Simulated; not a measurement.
## How far is PAW off for YP?

```yaml
crystal:
  lattice:
    - [0.00000, 2.83100, 2.83100]
    - [2.83100, 0.00000, 2.83100]
    - [2.83100, 2.83100, 0.00000]
  atoms:
    - { symbol: Y, position: [0.50000, 0.50000, 0.50000] }
    - { symbol: P, position: [0.00000, 0.00000, 0.00000] }
```

Atom numbers follow the list: Y1, P2.

The cell is COD entry 1537922, as deposited and not checked against the literature; nothing was relaxed.

All numbers are computed: DFT, r2SCAN, PAW with the program's default frozen-core files, scalar-relativistic; DFT, r2SCAN, all-electron LAPW, scalar-relativistic.

For PAW: a Γ-centred 10×10×10 k mesh, Fermi–Dirac smearing of 0.05 eV, cutoff 500 eV, no spin polarisation; the PAW files were made with PBE, and the program remakes their frozen cores for this functional. LAPW targets a basis error of 1 meV/atom. The runs share mesh, smearing and spin set-up. Plane-wave (PAW) pressures include the program's estimate of the Pulay term.

Stress and pressure are positive in compression.

Levels count from the Fermi level.

PAW results:

```csv
quantity,PAW
pressure (GPa),0.99
highest filled level at Γ (eV),-10.844
lowest empty level at Γ (eV),0.361
highest filled level at U (eV),-1.508
lowest empty level at U (eV),1.735
highest filled level at X (eV),-0.204
lowest empty level at X (eV),3.597
```

(1) What does all-electron LAPW give for the same quantities?

Answers

(1) 
```json
{"quantity": "pressure (GPa)", "LAPW": "0.97"}
{"quantity": "highest filled level at Γ (eV)", "LAPW": "-10.844"}
{"quantity": "lowest empty level at Γ (eV)", "LAPW": "0.360"}
{"quantity": "highest filled level at U (eV)", "LAPW": "-1.508"}
{"quantity": "lowest empty level at U (eV)", "LAPW": "1.736"}
{"quantity": "highest filled level at X (eV)", "LAPW": "-0.202"}
{"quantity": "lowest empty level at X (eV)", "LAPW": "3.598"}
```

Of two timed runs behind this (inputs of 2 atoms), the shorter took 6.8 s of wall time and the longer 12 s, on one thread of Arm Neoverse V1. Launch command: `dft run input.yaml --threads 1 --pin off --max-ram 2048MiB --backend cpu --events-out ev --progress --plain --runs-dir out`. The hosts were shared with other jobs. The program was a development build.
